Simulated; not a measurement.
# MoSe2: relaxation, part 2 of 4

Where does the structure settle? Runs: cell and atoms relaxed (PAW); cell relaxed at 2 GPa (PAW); cell relaxed at 4 GPa (PAW); cell relaxed at 7 GPa (PAW); cell relaxed at 10 GPa (PAW); cell relaxed at 15 GPa (PAW).

DFT LDA.

### Step 5. The output, continued: cell relaxed at 2 GPa

The COD entry's cell or inner coordinates are ideal or old and differ from later refinements, so a difference from it is no clean test against experiment.

Output, continued:

```text
SCF iter   5: F=—  HF=-31223.099748 eV  |F-HF|=—  |Δ(HF+E_count)|=   1.99e-6  Δρ=2.42e-5  dr2=1.73e-6  ethr=2.01e-8  ⟨swp⟩=2.0  Hψ=1325  notcnv=0  defer=33
SCF iter   6: F=-31223.099747 eV  HF=-31223.099747 eV  |F-HF|=2.76e-8  |Δ(HF+E_count)|=   7.78e-7  Δρ=1.36e-5  dr2=3.30e-7  ethr=6.52e-10  ⟨swp⟩=4.0  Hψ=2693  notcnv=0
SCF 4 converged in 6 iterations: F = -31223.099747 eV  dr2 = 3.30e-7
relax step   4: F+E_penalty+E_count = -31223.09974688 eV  Δ(F+E_penalty+E_count) = +1.309e-2 eV  max|allowed force component| = 5.539e-2 eV/Å  Δτ_max = 0.0158 Å  P = +1.883 GPa  Ω = 111.934 Å³  energy of the carried Pulay correction = +8.452e-4 eV  (6 SCF iters, dr2 threshold 6.00e-7 eV, accepted)
Crystal: 6 atoms, lattice volume = 112.057 Å³
Basis set: ecut = 420 eV, 2249 PW (Γ)
iter 1 solved again at ethr=2.36e-7 eV; its pass at ethr=3.10e-3 eV (dr2=2.17e-4 eV) is discarded
SCF iter   1: F=—  HF=-31223.101610 eV  |F-HF|=—  |Δ(HF+E_count)|=         —  Δρ=4.50e-4  dr2=2.14e-4  ethr=2.36e-7  ⟨swp⟩=2.1  Hψ=2692  notcnv=0  defer=70
automatic band count: iteration 1 solves 54 bands in place of 56: the levels show a gap, and the empty bands left out lie too high to hold charge; the band table lists the bands solved (type scf.n_extra_bands for more)
preconditioner: auto → Resta (q_TF=auto, 2.640 Å⁻¹)  ε∞=7.8  [insulator: Δε(μ)=0.622 eV  Ē_g=8.070 eV  n_scr=40 (ndim 8)  ℏωp=21.0 eV  f_vac=0.018  ε∞_Penn≈7.8]
SCF iter   2: F=—  HF=-31223.101555 eV  |F-HF|=—  |Δ(HF+E_count)|=   5.48e-5  Δρ=2.29e-4  dr2=6.68e-5  ethr=2.32e-7  ⟨swp⟩=2.3  Hψ=887  notcnv=0  defer=77
SCF iter   3: F=—  HF=-31223.101538 eV  |F-HF|=—  |Δ(HF+E_count)|=   1.69e-5  Δρ=6.97e-5  dr2=9.06e-6  ethr=7.26e-8  ⟨swp⟩=3.0  Hψ=1345  notcnv=0  defer=82
SCF iter   4: F=—  HF=-31223.101537 eV  |F-HF|=—  |Δ(HF+E_count)|=   1.14e-6  Δρ=3.09e-5  dr2=2.09e-6  ethr=9.84e-9  ⟨swp⟩=2.0  Hψ=886  notcnv=0  defer=82
SCF iter   5: F=-31223.101536 eV  HF=-31223.101537 eV  |F-HF|=2.05e-7  |Δ(HF+E_count)|=   2.94e-7  Δρ=8.51e-6  dr2=1.68e-7  ethr=4.82e-10  ⟨swp⟩=2.9  Hψ=2927  notcnv=0
SCF 5 converged in 5 iterations: F = -31223.101536 eV  dr2 = 1.68e-7
relax step   5: F+E_penalty+E_count = -31223.10153639 eV  Δ(F+E_penalty+E_count) = -1.790e-3 eV  max|allowed force component| = 3.760e-2 eV/Å  Δτ_max = 0.0060 Å  P = +2.238 GPa  Ω = 112.057 Å³  energy of the carried Pulay correction = +8.212e-4 eV  (5 SCF iters, dr2 threshold 4.44e-7 eV, accepted)
Crystal: 6 atoms, lattice volume = 112.106 Å³
iter 1 solved again at ethr=5.58e-8 eV; its pass at ethr=3.10e-3 eV (dr2=5.13e-5 eV) is discarded
SCF iter   1: F=—  HF=-31223.102321 eV  |F-HF|=—  |Δ(HF+E_count)|=         —  Δρ=1.77e-4  dr2=4.92e-5  ethr=5.58e-8  ⟨swp⟩=2.0  Hψ=2711  notcnv=0  defer=33
automatic band count: iteration 1 solves 54 bands in place of 56: the levels show a gap, and the empty bands left out lie too high to hold charge; the band table lists the bands solved (type scf.n_extra_bands for more)
preconditioner: auto → Resta (q_TF=auto, 2.640 Å⁻¹)  ε∞=7.8  [insulator: Δε(μ)=0.615 eV  Ē_g=8.063 eV  n_scr=40 (ndim 8)  ℏωp=21.0 eV  f_vac=0.018  ε∞_Penn≈7.8]
SCF iter   2: F=—  HF=-31223.102312 eV  |F-HF|=—  |Δ(HF+E_count)|=   8.62e-6  Δρ=7.95e-5  dr2=5.46e-6  ethr=5.35e-8  ⟨swp⟩=2.0  Hψ=855  notcnv=0  defer=33
SCF iter   3: F=—  HF=-31223.102311 eV  |F-HF|=—  |Δ(HF+E_count)|=   1.18e-6  Δρ=3.98e-5  dr2=1.73e-6  ethr=5.93e-9  ⟨swp⟩=2.1  Hψ=893  notcnv=0  defer=34
SCF iter   4: F=-31223.102311 eV  HF=-31223.102311 eV  |F-HF|=5.16e-8  |Δ(HF+E_count)|=   3.35e-7  Δρ=9.24e-6  dr2=9.83e-8  ethr=2.55e-10  ⟨swp⟩=3.0  Hψ=3082  notcnv=0
SCF 6 converged in 4 iterations: F = -31223.102311 eV  dr2 = 9.83e-8
relax step   6: F+E_penalty+E_count = -31223.10231054 eV  Δ(F+E_penalty+E_count) = -7.741e-4 eV  max|allowed force component| = 1.344e-4 eV/Å  Δτ_max = 0.0020 Å  P = +2.005 GPa  Ω = 112.106 Å³  energy of the carried Pulay correction = +8.114e-4 eV  (4 SCF iters, dr2 threshold 2.34e-7 eV, accepted)
Initial wavefunctions: pseudopotential atomic-orbital guess (no wavefunctions were taken with the density)
iter 1 solved again at ethr=1.10e-7 eV; its pass at ethr=3.10e-3 eV (dr2=1.02e-4 eV) is discarded
SCF iter   1: F=—  HF=-31223.101509 eV  |F-HF|=—  |Δ(HF+E_count)|=         —  Δρ=3.89e-5  dr2=3.89e-7  ethr=1.10e-7  ⟨swp⟩=3.6  Hψ=4227  notcnv=0  defer=111
preconditioner: auto → Resta (q_TF=auto, 2.640 Å⁻¹)  ε∞=6.6  [insulator: Δε(μ)=0.616 eV  Ē_g=8.883 eV  n_scr=40 (ndim 8)  ℏωp=21.0 eV  f_vac=0.018  ε∞_Penn≈6.6]
SCF iter   2: F=—  HF=-31223.101507 eV  |F-HF|=—  |Δ(HF+E_count)|=   2.53e-6  Δρ=2.22e-5  dr2=1.70e-7  ethr=4.23e-10  ⟨swp⟩=2.0  Hψ=1367  notcnv=0  defer=57
SCF iter   3: F=—  HF=-31223.101507 eV  |F-HF|=—  |Δ(HF+E_count)|=   9.40e-9  Δρ=7.09e-6  dr2=2.93e-8  ethr=1.84e-10  ⟨swp⟩=2.3  Hψ=945  notcnv=0  defer=57
SCF iter   4: F=—  HF=-31223.101507 eV  |F-HF|=—  |Δ(HF+E_count)|=   5.84e-9  Δρ=2.49e-6  dr2=1.68e-8  ethr=3.19e-11  ⟨swp⟩=2.9  Hψ=1354  notcnv=0  defer=57
SCF iter   5: F=—  HF=-31223.101507 eV  |F-HF|=—  |Δ(HF+E_count)|=   2.39e-9  Δρ=7.93e-7  dr2=5.17e-10  ethr=1.83e-11  ⟨swp⟩=2.0  Hψ=807  notcnv=0  defer=57
SCF iter   6: F=-31223.101507 eV  HF=-31223.101507 eV  |F-HF|=3.64e-12  |Δ(HF+E_count)|=    0.00e0  Δρ=9.92e-8  dr2=1.26e-11  ethr=1.00e-12  ⟨swp⟩=3.1  Hψ=3017  notcnv=0
SCF 7 converged in 6 iterations: F = -31223.101507 eV  dr2 = 1.26e-11
relax step   7: F+E_penalty+E_count = -31223.10150673 eV  Δ(F+E_penalty+E_count) = +8.038e-4 eV  max|allowed force component| = 2.432e-4 eV/Å  Δτ_max = 0.0000 Å  P = +2.005 GPa  Ω = 112.106 Å³  stress off target by 8.42e-3 GPa  SCF on the basis re-selected at this cell (its energy is not comparable with the rows above)  (6 SCF iters)
basis re-selected at this cell: Δ(F+E_penalty+E_count) = +8.038e-4 eV, ΔP = -0.001 GPa vs the last step (what re-selecting the basis moved, of the pressure what is left beyond the Pulay correction that the steps carried, after the strain that the cell walked since its last selection, with what the two solves' SCF thresholds leave and, on support functions, any second-order correction that the steps lacked; it is no measure of the basis error at this ecutwfc). This SCF's stress stands 8.42e-3 GPa from its target on what of the cell is left free (relax.cell.stress_tol is 5.00e-2 GPa) and its largest allowed force component is 2.43e-4 eV/Å (relax.f_tol is 2.00e-3 eV/Å): within both
SCF converged after 6 iterations
Free energy (F): -31223.101507 eV
Harris-Foulkes:  -31223.101507 eV  (|F-HF|=3.64e-12)
Internal energy: -31223.101507 eV  (E = F + TS)
E sigma→0 (E₀):  -31223.101507 eV
Fermi energy:    13.633471 eV
--- Per-component energies (eV) ---
  E_band       = -1537.720065
  E_kinetic    = 1369.622816
  E_local      = -11039.729738  (includes V_loc(G=0)·N_el)
  E_nonlocal   = -2059.054935
  E_hartree    = 5246.042407
  E_xc         = -784.851440
  E_vxc        = -858.593442  (∫ρ·V_xc dr)
  E_paw        = -13487.474167  (= ΣΔE_a)
  E_vpaw       = 557.952933  (= ΣTr[D̂ρ^β])
  E_aug_tail   = -0.002408  (compensation charges beyond the density's cutoff)
  E_ewald      = -10477.469123
  E_core_change = 9.815082  (= ΣΔE_core)
  E_smearing   = -0.000000  (= −TS)
  E_closure    = -0.000000  (closes the sum)
  Σ components = -31223.101507   (vs F -31223.101507, Δ=0.00e0)
--- Forces (eV/Å), atoms counted from 1 ---
  atom   1  Mo     0.00000000    -0.00000000     0.00000000
  atom   2  Mo     0.00000000     0.00000000     0.00000000
  atom   3  Se    -0.00000000     0.00000000    -0.00024319
  atom   4  Se    -0.00000000    -0.00000000    -0.00024319
  atom   5  Se    -0.00000000     0.00000000     0.00024319
  atom   6  Se     0.00000000    -0.00000000     0.00024319
  max |Σ_I F_I| component: 1.16e-17 eV/Å
--- Stress (GPa, compression-positive) ---
        2.008415       0.000000       0.000000
        0.000000       2.008415       0.000000
        0.000000       0.000000       1.996929
  P = ⅓ Tr σ = 2.0046 GPa (20.046 kbar)
--- Relaxed structure (6 steps of the walk, 5 accepted, 1 SCFs on fresh bases) ---
  F+E_penalty+E_count = -31223.10150673 eV   max|allowed force component| = 2.432e-4 eV/Å   (the final SCF, on the basis selected at the relaxed cell)
  cell:  # Å, volume = 112.1064 Å³
    - [3.2284145890374716, 0.0, 0.0]
    - [-1.6142072945187358, 2.795889048054749, 0.0]
    - [0.0, 0.0, 12.419982659787859]
  atoms:
    - { symbol: Mo, position: [0.33333333333333337, 0.6666666666666667, 0.24999999999999997] }
    - { symbol: Mo, position: [0.6666666666666667, 0.33333333333333337, 0.7499999999999999] }
    - { symbol: Se, position: [0.33333333333333337, 0.6666666666666667, 0.6163373540540438] }
    - { symbol: Se, position: [0.6666666666666667, 0.33333333333333337, 0.11633735405404387] }
    - { symbol: Se, position: [0.33333333333333337, 0.6666666666666667, 0.883662645945956] }
    - { symbol: Se, position: [0.6666666666666667, 0.33333333333333337, 0.383662645945956] }
```

Wall time 24 s (1 thread of Intel Xeon Platinum 8488C (Sapphire Rapids), shared host); peak memory 0.46 GiB.

Relaxation path:

```
step  energy from step 1 (eV/cell)  largest force component (eV/Å)  pressure (GPa)  volume (Å³)
   1                        0.0000                          0.0015           -0.02       116.43
  2x                        0.2222                          0.3333            6.00       105.44
   3                        0.0129                          0.0525            1.31       113.23
   4                        0.0260                          0.0554            1.88       111.93
   5                        0.0242                          0.0376            2.24       112.06
   6                        0.0234                          0.0001            2.01       112.11
   7                        0.0242                          0.0002            2.00       112.11
```

Step 1 is the start. Step 7 repeats the geometry before on a plane-wave basis chosen anew for that cell, so the energy can jump there without any move; the table keeps such jumps. 1 step was tried and not accepted (marked x).

| input's cell | before | after | change |
| --- | --- | --- | --- |
| a (Å) | 3.248 | 3.228 | -0.6 % |
| b (Å) | 3.248 | 3.228 | -0.6 % |
| c (Å) | 12.740 | 12.420 | -2.5 % |
| volume (Å³/atom) | 19.41 | 18.68 | -3.7 % |

The largest move, 0.04 Å, apart from the change of the cell, is shared by several atoms, Se3 among them.

### Step 6. Cell relaxed at 4 GPa, PAW

File input.yaml:

```yaml
crystal:
  lattice:
    - [3.24844313112, 0.0, 0.0]
    - [-1.62422156556, 2.8132342743, 0.0]
    - [0.0, 0.0, 12.74044031055]
  atoms:
    - { symbol: Mo, position: [0.333333333333, 0.666666666667, 0.25] }
    - { symbol: Mo, position: [0.666666666667, 0.333333333333, 0.75] }
    - { symbol: Se, position: [0.333333333333, 0.666666666667, 0.619909805164] }
    - { symbol: Se, position: [0.666666666667, 0.333333333333, 0.119909805164] }
    - { symbol: Se, position: [0.333333333333, 0.666666666667, 0.880090194836] }
    - { symbol: Se, position: [0.666666666667, 0.333333333333, 0.380090194836] }
kpoints:
  mp_grid: { grid: [6, 6, 2] }
scf:
  occupations: { method: fixed }
hamiltonian:
  xc: lda
  pseudopotentials: { kind: paw }
relax:
  f_tol: 0.002
  max_steps: 80
  cell: { p_target: 4 }
output:
  forces: true
  stress: true
  write_density: true
  write_potential: true
  elf: true
  volumetric_format: npy
```

Command:

```console
$ dft run input.yaml --threads 1 --pin off --max-ram 3072MiB --backend cpu --events-out ev --progress --plain --runs-dir out
```

What it wrote, cut to the lines that bear on the results:

```text
[...]
[... 4 set-up lines as earlier in the session ...]
[...]
Crystal: 6 atoms, lattice volume = 116.430 Å³
Basis set: ecut = 420 eV, 2299 PW (Γ)
Bands: 56, of which v1, the nominal top of the filled ones, is band 46 counted from 1 (45 counted from 0)
[...]
relax step   5: F+E_penalty+E_count = -31223.04777535 eV  Δ(F+E_penalty+E_count) = +2.218e-3 eV  max|allowed force component| = 9.607e-3 eV/Å  Δτ_max = 0.0079 Å  P = +3.967 GPa  Ω = 109.129 Å³  energy of the carried Pulay correction = +1.391e-3 eV  (5 SCF iters, dr2 threshold 6.00e-7 eV, accepted)
[...]
```

### Step 7. The output, continued: cell relaxed at 4 GPa

Output, continued:

```text
SCF iter   1: F=—  HF=-31223.048520 eV  |F-HF|=—  |Δ(HF+E_count)|=         —  Δρ=7.89e-5  dr2=4.89e-6  ethr=5.66e-9  ⟨swp⟩=2.7  Hψ=2755  notcnv=0  defer=30
preconditioner: auto → Resta (q_TF=auto, 2.652 Å⁻¹)  ε∞=6.7  [insulator: Δε(μ)=0.520 eV  Ē_g=8.967 eV  n_scr=40 (ndim 8)  ℏωp=21.3 eV  f_vac=0.013  ε∞_Penn≈6.7]
SCF iter   2: F=—  HF=-31223.048519 eV  |F-HF|=—  |Δ(HF+E_count)|=   1.41e-6  Δρ=3.85e-5  dr2=1.27e-6  ethr=5.32e-9  ⟨swp⟩=2.2  Hψ=1040  notcnv=0  defer=30
SCF iter   3: F=—  HF=-31223.048518 eV  |F-HF|=—  |Δ(HF+E_count)|=   2.95e-7  Δρ=1.33e-5  dr2=3.33e-7  ethr=1.38e-9  ⟨swp⟩=2.5  Hψ=1276  notcnv=0  defer=30
SCF iter   4: F=—  HF=-31223.048518 eV  |F-HF|=—  |Δ(HF+E_count)|=   3.20e-8  Δρ=4.91e-6  dr2=2.99e-8  ethr=3.62e-10  ⟨swp⟩=2.0  Hψ=897  notcnv=0  defer=30
SCF iter   5: F=-31223.048518 eV  HF=-31223.048518 eV  |F-HF|=4.78e-9  |Δ(HF+E_count)|=   1.46e-9  Δρ=1.48e-6  dr2=3.25e-9  ethr=6.27e-12  ⟨swp⟩=7.1  Hψ=4452  notcnv=0
SCF 6 converged in 5 iterations: F = -31223.048518 eV  dr2 = 3.25e-9
relax step   6: F+E_penalty+E_count = -31223.04851820 eV  Δ(F+E_penalty+E_count) = -7.428e-4 eV  max|allowed force component| = 2.161e-4 eV/Å  Δτ_max = 0.0010 Å  P = +3.998 GPa  Ω = 109.159 Å³  energy of the carried Pulay correction = +1.385e-3 eV  (5 SCF iters, dr2 threshold 5.77e-9 eV, accepted)
[... 1 set-up line as earlier in the session ...]
iter 1 solved again at ethr=8.48e-8 eV; its pass at ethr=3.10e-3 eV (dr2=7.80e-5 eV) is discarded
SCF iter   1: F=—  HF=-31223.047138 eV  |F-HF|=—  |Δ(HF+E_count)|=         —  Δρ=6.16e-5  dr2=5.65e-7  ethr=8.48e-8  ⟨swp⟩=3.7  Hψ=4313  notcnv=0  defer=108
preconditioner: auto → Resta (q_TF=auto, 2.652 Å⁻¹)  ε∞=6.7  [insulator: Δε(μ)=0.519 eV  Ē_g=8.968 eV  n_scr=40 (ndim 8)  ℏωp=21.3 eV  f_vac=0.013  ε∞_Penn≈6.7]
SCF iter   2: F=—  HF=-31223.047136 eV  |F-HF|=—  |Δ(HF+E_count)|=   2.10e-6  Δρ=3.50e-5  dr2=3.20e-7  ethr=6.14e-10  ⟨swp⟩=2.0  Hψ=1379  notcnv=0  defer=52
SCF iter   3: F=—  HF=-31223.047136 eV  |F-HF|=—  |Δ(HF+E_count)|=   8.45e-8  Δρ=1.32e-5  dr2=1.01e-7  ethr=3.48e-10  ⟨swp⟩=2.2  Hψ=980  notcnv=0  defer=52
SCF iter   4: F=—  HF=-31223.047136 eV  |F-HF|=—  |Δ(HF+E_count)|=   8.57e-9  Δρ=4.28e-6  dr2=2.36e-8  ethr=1.10e-10  ⟨swp⟩=2.0  Hψ=895  notcnv=0  defer=52
SCF iter   5: F=—  HF=-31223.047136 eV  |F-HF|=—  |Δ(HF+E_count)|=   5.00e-9  Δρ=8.92e-7  dr2=4.41e-10  ethr=2.56e-11  ⟨swp⟩=2.0  Hψ=826  notcnv=0  defer=52
SCF iter   6: F=-31223.047136 eV  HF=-31223.047136 eV  |F-HF|=7.28e-12  |Δ(HF+E_count)|=  1.67e-10  Δρ=7.18e-8  dr2=1.14e-11  ethr=1.00e-12  ⟨swp⟩=10.1  Hψ=5124  notcnv=0
SCF 7 converged in 6 iterations: F = -31223.047136 eV  dr2 = 1.14e-11
relax step   7: F+E_penalty+E_count = -31223.04713644 eV  Δ(F+E_penalty+E_count) = +1.382e-3 eV  max|allowed force component| = 3.188e-4 eV/Å  Δτ_max = 0.0000 Å  P = +3.998 GPa  Ω = 109.159 Å³  stress off target by 8.31e-3 GPa  SCF on the basis re-selected at this cell (its energy is not comparable with the rows above)  (6 SCF iters)
basis re-selected at this cell: Δ(F+E_penalty+E_count) = +1.382e-3 eV, ΔP = -0.001 GPa vs the last step (what re-selecting the basis moved, of the pressure what is left beyond the Pulay correction that the steps carried, after the strain that the cell walked since its last selection, with what the two solves' SCF thresholds leave and, on support functions, any second-order correction that the steps lacked; it is no measure of the basis error at this ecutwfc). This SCF's stress stands 8.31e-3 GPa from its target on what of the cell is left free (relax.cell.stress_tol is 5.00e-2 GPa) and its largest allowed force component is 3.19e-4 eV/Å (relax.f_tol is 2.00e-3 eV/Å): within both
SCF converged after 6 iterations
Free energy (F): -31223.047136 eV
Harris-Foulkes:  -31223.047136 eV  (|F-HF|=7.28e-12)
Internal energy: -31223.047136 eV  (E = F + TS)
E sigma→0 (E₀):  -31223.047136 eV
Fermi energy:    14.200489 eV
--- Per-component energies (eV) ---
  E_band       = -1492.663248
  E_kinetic    = 1371.890016
  E_local      = -10730.444502  (includes V_loc(G=0)·N_el)
  E_nonlocal   = -2058.977988
  E_hartree    = 5113.396336
  E_xc         = -785.911127
  E_vxc        = -859.966920  (∫ρ·V_xc dr)
  E_paw        = -13487.463209  (= ΣΔE_a)
  E_vpaw       = 558.045669  (= ΣTr[D̂ρ^β])
  E_aug_tail   = -0.002386  (compensation charges beyond the density's cutoff)
  E_ewald      = -10655.349358
  E_core_change = 9.815082  (= ΣΔE_core)
  E_smearing   = -0.000000  (= −TS)
  E_closure    = 0.000000  (closes the sum)
  Σ components = -31223.047136   (vs F -31223.047136, Δ=0.00e0)
--- Forces (eV/Å), atoms counted from 1 ---
  atom   1  Mo     0.00000000    -0.00000000     0.00000000
  atom   2  Mo    -0.00000000     0.00000000     0.00000000
  atom   3  Se    -0.00000000     0.00000000    -0.00031876
  atom   4  Se     0.00000000    -0.00000000    -0.00031876
  atom   5  Se    -0.00000000     0.00000000     0.00031876
  atom   6  Se     0.00000000    -0.00000000     0.00031876
  max |Σ_I F_I| component: 9.25e-18 eV/Å
--- Stress (GPa, compression-positive) ---
        4.000543       0.000000       0.000000
        0.000000       4.000543       0.000000
        0.000000       0.000000       3.991689
  P = ⅓ Tr σ = 3.9976 GPa (39.976 kbar)
--- Band table (eV; the first three rows and the last of 14) ---
  k-point 0: bands = ["-46.9362", "-46.9362", "-33.9331", "-33.9331", "-33.9329", "-33.9329", "-33.9326", "-33.9326", "-33.9324", "-33.9324", "-33.9021", "-33.9021", "-33.9010", "-33.9010", "-33.9009", "-33.9009", "-33.8999", "-33.8999", "-33.8898", "-33.8892", "-33.8875", "-33.8869", "-21.2217", "-21.2215", "-20.9386", "-20.9386", "-20.9386", "-20.9386", "-1.3614", "-0.7784", "-0.4400", "0.4148", "6.9552", "8.6892", "10.0619", "11.4629", "11.4629", "11.4936", "11.4936", "12.5032", "12.5032", "12.5998", "12.5998", "12.6427", "13.7202", "14.2005", "16.6618", "16.6618", "16.7760", "16.7760", "16.7956", "16.7956", "17.1783", "17.1783", "19.7565", "20.1459"]
  k-point 1: bands = ["-46.9362", "-46.9362", "-33.9330", "-33.9330", "-33.9330", "-33.9330", "-33.9325", "-33.9325", "-33.9325", "-33.9325", "-33.9018", "-33.9018", "-33.9018", "-33.9018", "-33.9002", "-33.9002", "-33.9002", "-33.9002", "-33.8895", "-33.8895", "-33.8872", "-33.8872", "-21.2216", "-21.2216", "-20.9386", "-20.9386", "-20.9386", "-20.9386", "-1.1705", "-1.1705", "0.0817", "0.0817", "7.5987", "7.5987", "11.4541", "11.4541", "11.4777", "11.4777", "11.4777", "11.4777", "12.5516", "12.5516", "12.5516", "12.5516", "14.0716", "14.0716", "16.6738", "16.6738", "16.6738", "16.6738", "17.0307", "17.0307", "17.0307", "17.0307", "19.9849", "19.9849"]
  k-point 2: bands = ["-46.9278", "-46.9278", "-33.9328", "-33.9328", "-33.9326", "-33.9326", "-33.9316", "-33.9314", "-33.9312", "-33.9310", "-33.9024", "-33.9022", "-33.9018", "-33.9012", "-33.9012", "-33.9011", "-33.9007", "-33.8999", "-33.8890", "-33.8885", "-33.8867", "-33.8862", "-21.2016", "-21.2015", "-21.0280", "-21.0280", "-20.9587", "-20.9587", "-0.9375", "-0.3712", "-0.1704", "0.6034", "7.4391", "9.1419", "9.6758", "10.4829", "10.6300", "11.2890", "11.8469", "11.8959", "11.9286", "12.0318", "12.3755", "12.7403", "13.3390", "13.4188", "15.7207", "16.1058", "16.1784", "16.3539", "16.6139", "16.6946", "17.0264", "17.4193", "21.2450", "21.6877"]
  k-point 13: bands = ["-46.8980", "-46.8980", "-33.9304", "-33.9304", "-33.9293", "-33.9293", "-33.9289", "-33.9289", "-33.9287", "-33.9287", "-33.9041", "-33.9041", "-33.9028", "-33.9028", "-33.9017", "-33.9017", "-33.9011", "-33.9011", "-33.8864", "-33.8864", "-33.8837", "-33.8837", "-21.2035", "-21.2035", "-21.1597", "-21.1597", "-21.1308", "-21.1308", "1.3047", "1.3047", "1.3131", "1.3131", "8.1231", "8.1231", "8.6227", "8.6227", "9.3556", "9.3556", "9.5103", "9.5103", "10.9505", "10.9505", "11.3166", "11.3166", "13.5478", "13.5478", "15.3789", "15.3789", "16.0444", "16.0444", "16.9497", "16.9497", "18.2010", "18.2010", "20.6216", "20.6216"]
--- Relaxed structure (6 steps of the walk, 5 accepted, 1 SCFs on fresh bases) ---
  F+E_penalty+E_count = -31223.04713644 eV   max|allowed force component| = 3.188e-4 eV/Å   (the final SCF, on the basis selected at the relaxed cell)
  cell:  # Å, volume = 109.1589 Å³
    - [3.2103065970944433, 0.0, 0.0]
    - [-1.6051532985472217, 2.7802070670205628, 0.0]
    - [0.0, 0.0, 12.23025268600678]
  atoms:
    - { symbol: Mo, position: [0.3333333333333333, 0.6666666666666666, 0.24999999999999994] }
    - { symbol: Mo, position: [0.6666666666666667, 0.3333333333333333, 0.7499999999999999] }
    - { symbol: Se, position: [0.3333333333333333, 0.6666666666666666, 0.6140891331210266] }
    - { symbol: Se, position: [0.6666666666666667, 0.3333333333333333, 0.11408913312102686] }
    - { symbol: Se, position: [0.3333333333333333, 0.6666666666666666, 0.885910866878973] }
    - { symbol: Se, position: [0.6666666666666667, 0.3333333333333333, 0.38591086687897297] }
```

Run time: 22 s. Hardware: 1 thread of Intel Xeon Platinum 8488C (Sapphire Rapids), shared host; peak memory 0.47 GiB.

Relaxation path:

```
step  energy from step 1 (eV/cell)  largest force component (eV/Å)  pressure (GPa)  volume (Å³)
   1                        0.0000                          0.0015           -0.02       116.43
  2x                        0.3424                          0.2390            8.92       103.40
   3                        0.0406                          0.0510            2.69       111.10
   4                        0.0757                          0.1444            4.44       109.33
   5                        0.0780                          0.0096            3.97       109.13
   6                        0.0772                          0.0002            4.00       109.16
   7                        0.0786                          0.0003            4.00       109.16
```

Step 1 is the start. Step 7 repeats the geometry before on a plane-wave basis chosen anew for that cell, so the energy can jump there without any move; the table keeps such jumps. 1 step was tried and not accepted (marked x).

| input's cell | before | after | change |
| --- | --- | --- | --- |
| a (Å) | 3.248 | 3.210 | -1.2 % |
| b (Å) | 3.248 | 3.210 | -1.2 % |
| c (Å) | 12.740 | 12.230 | -4.0 % |
| volume (Å³/atom) | 19.41 | 18.19 | -6.2 % |

The largest move, 0.07 Å, apart from the change of the cell, is shared by several atoms, Se3 among them.

(Part 2 of 4 ends here.)
